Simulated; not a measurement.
HfZn$_{2}$ in the program, settings compared

Run with:

```bash
dft run input.yaml --threads 1 --pin off --max-ram 2560MiB --backend cpu --events-out ev --progress --plain --runs-dir out
```

The input file (plane waves):

```yaml
crystal:
  lattice:
    - [0.0, 3.64618, 3.64618]
    - [3.64618, 0.0, 3.64618]
    - [3.64618, 3.64618, 0.0]
  atoms:
    - { symbol: Hf, position: [0.0, 0.0, 0.0] }
    - { symbol: Hf, position: [0.25, 0.25, 0.25] }
    - { symbol: Zn, position: [0.625, 0.625, 0.625] }
    - { symbol: Zn, position: [0.125, 0.625, 0.625] }
    - { symbol: Zn, position: [0.625, 0.625, 0.125] }
    - { symbol: Zn, position: [0.625, 0.125, 0.625] }
  symmetry: { tolerance: 0.0003 }
kpoints:
  mp_grid: { grid: [4, 4, 4], shift: [0, 0, 0] }
magnetization:
  spin_polarized: false
scf:
  occupations: { method: fermi_dirac }
hamiltonian:
  pseudopotentials: { kind: paw }
  xc: pbe
basis:
  ecutwfc: 420
output:
  forces: true
  stress: true
  eigenvalues: true
  write_density: true
  write_potential: true
  elf: true
  volumetric_format: npy
```

Origin of the cell: a database entry, scaled a little.

The smearing width isn't typed, so it takes its default of 0.1 eV.

Output of this run (shortened):

```
SCF iter   1: F=—  HF=-44720.133633 eV  Δρ=2.37e-3  dr2=1.22e-2  defer=6
SCF iter   2: F=—  HF=-44720.133103 eV  Δρ=1.39e-3  dr2=3.86e-3  defer=7
SCF iter   3: F=—  HF=-44720.132744 eV  Δρ=1.18e-3  dr2=1.48e-3  defer=7
SCF iter   4: F=—  HF=-44720.132231 eV  Δρ=2.23e-4  dr2=5.11e-5  defer=7
SCF iter   5: F=—  HF=-44720.132237 eV  Δρ=1.32e-4  dr2=1.80e-5  defer=7
SCF iter   6: F=—  HF=-44720.132233 eV  Δρ=4.36e-5  dr2=1.02e-6  defer=7
SCF iter   7: F=—  HF=-44720.132231 eV  Δρ=1.46e-5  dr2=9.19e-8
SCF iter   8: F=-44720.132231 eV  HF=-44720.132231 eV  Δρ=6.02e-6  dr2=2.72e-8
SCF 1 converged in 8 iterations: F = -44720.132231 eV  dr2 = 2.72e-8
SCF converged after 8 iterations
Free energy (F): -44720.132231 eV
Harris-Foulkes:  -44720.132231 eV  (|F-HF|=1.74e-8)
Internal energy: -44719.919184 eV  (E = F + TS)
E sigma→0 (E₀):  -44720.025707 eV
Entropy (-TS):   -0.213047 eV (-35.508 meV/atom)
Fermi energy:    15.963003 eV
--- Per-component energies (eV) ---
  E_band       = 320.050836
  E_kinetic    = 1373.927688
  E_local      = -16125.881277  (includes V_loc(G=0)·N_el)
  E_nonlocal   = -58.050490
  E_hartree    = 7288.627020
  E_xc         = -1154.973342
  E_vxc        = -748.394082  (∫ρ·V_xc dr)
  E_paw        = -21141.968842  (= ΣΔE_a)
  E_vpaw       = 1301.204426  (= ΣTr[D̂ρ^β])
  E_aug_tail   = -0.001474  (compensation charges beyond the density's cutoff)
  E_ewald      = -14901.598469
  E_smearing   = -0.213047  (= −TS)
  Σ components = -44720.132231   (vs F -44720.132231, Δ=0.00e0)
--- Forces (eV/Å), atoms counted from 1 ---
  atom   1  Hf     0.000000    -0.000000     0.000000
  atom   2  Hf    -0.000000     0.000000     0.000000
  atom   3  Zn     0.000000    -0.000000    -0.000000
  atom   4  Zn     0.000000    -0.000000     0.000000
  atom   5  Zn     0.000000    -0.000000     0.000000
  atom   6  Zn     0.000000    -0.000000     0.000000
  max |Σ_I F_I| component: 1.39e-17 eV/Å
--- Stress (GPa, compression-positive) ---
        2.715451      -0.000000       0.000000
        0.000000       2.715451      -0.000000
        0.000000      -0.000000       2.715451
  P = ⅓ Tr σ = 2.7155 GPa (27.155 kbar)
```

The same input was run again with these changes:

1. `hamiltonian.xc` pbe → rpbe; `basis.xc_grid` default → 1
2. `scf.occupations.method` fermi_dirac → methfessel_paxton; `scf.occupations.width` default → 0.3
3. `magnetization` { spin_polarized: false } → { spin_polarized: true } (starts: small); typed moments: Hf1 0.2, Hf2 0.2, Zn3 0.2, Zn4 0.2, Zn5 0.2, Zn6 0.2
4. `crystal.lattice` scaled; `scf.max_iter` default → 100

```csv
run,end,SCF iterations,P (GPa),max force component (eV/Å),moment (μB),ΔE(σ→0) (meV/atom)
base,converged,8,2.72,0.000,–,0
1,converged,8,6.22,0.000,–,–
2,converged,8,2.63,0.000,–,1.28
3,converged,17,2.62,0.000,1.23,-7.74
4,converged,8,344.91,0.000,–,–
```

Energies are compared only where functional, datasets, charge and starting cell are the same.

Not properties of the system: run 4 (a lattice far too small).

Caveats of the base run: no moments, though an odd count or open d shells may carry them; no spin-orbit coupling, though heavy elements are present; the k mesh is coarse if the cell is a metal.

Run 1: forces of this functional can be a tenth off on datasets made under PBE.
Run 2: wide smearing.
Run 3: one start, so the magnetic state may not be the lowest.

The base run took 3.2 s of wall time on 1 CPU thread(s) of a shared host, from the program's own first density.
